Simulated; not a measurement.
YNiC2:

```
CELL_PARAMETERS angstrom
3.61052 0.00000 0.00000
0.00000 2.24280 2.99123
0.00000 -2.24280 2.99123
ATOMIC_POSITIONS crystal
Y 0.00000 0.00314 0.00314
Ni 0.50000 0.61343 0.61343
C 0.50000 0.15059 0.45584
C 0.50000 0.45584 0.15059
```

The cell is a database's computed one.

Alike in all runs: program unnamed; functional PBEsol; potentials or basis built-in PAW; cutoff 420 eV (not typed: the program's choice for these potentials); k mesh 6 × 6 × 6; occupations fermi-dirac, width 0.05 eV.

The same cell was started in several ways:

```tsv
start	free energy over the lowest (meV/atom)	net moment (μB)	site or absolute moments (μB)	gap
collinear spin, ferromagnetic start of up to 1.5 μB; fixed moment 1.5	198.6	1.50	Y +0.20; Ni +0.56; C +0.06	-
collinear spin, ferromagnetic start of up to 0.8 μB; fixed moment 0.8	49.4	0.80	Y +0.13; Ni +0.26; C +0.03	-
collinear spin, ferromagnetic start of up to 1.2 μB; fixed moment 1.2	123.1	1.20	Y +0.17; Ni +0.43; C +0.04	-
collinear spin, ferromagnetic start of up to 2 μB; fixed moment 2	349.1	2.00	Y +0.24; Ni +0.76; C +0.09	-
collinear spin, ferromagnetic start of up to 0.2 μB; fixed moment 0.2	2.3	0.20	Y +0.03; Ni +0.07; C +0.01	-
collinear spin, program default start; fixed moment 0	0.0	0.00	-	-
collinear spin, ferromagnetic start of up to 1 μB; fixed moment 1	82.1	1.00	Y +0.15; Ni +0.34; C +0.03	-
collinear spin, ferromagnetic start of up to 0.5 μB; fixed moment 0.5	18.4	0.50	Y +0.08; Ni +0.17; C +0.02	-
```

All polarised runs hold their moment fixed, so the table maps the energy against it. A still lower state may exist.

Caveats: the total moment is fixed, so each spin has its own Fermi level.

Time and hardware: 8 timed runs behind this (PBEsol single point; inputs of 4 atoms) took 4.8 to 9.3 s of wall time each (median 7 s), on 2 threads of Intel Xeon Platinum 8375C (Ice Lake). Launch command: `dft run input.yaml --threads 2 --pin off --max-ram 5632MiB --backend cpu --events-out ev --progress --plain --runs-dir out`. The hosts were shared, so the times are rough. The program was a development build.
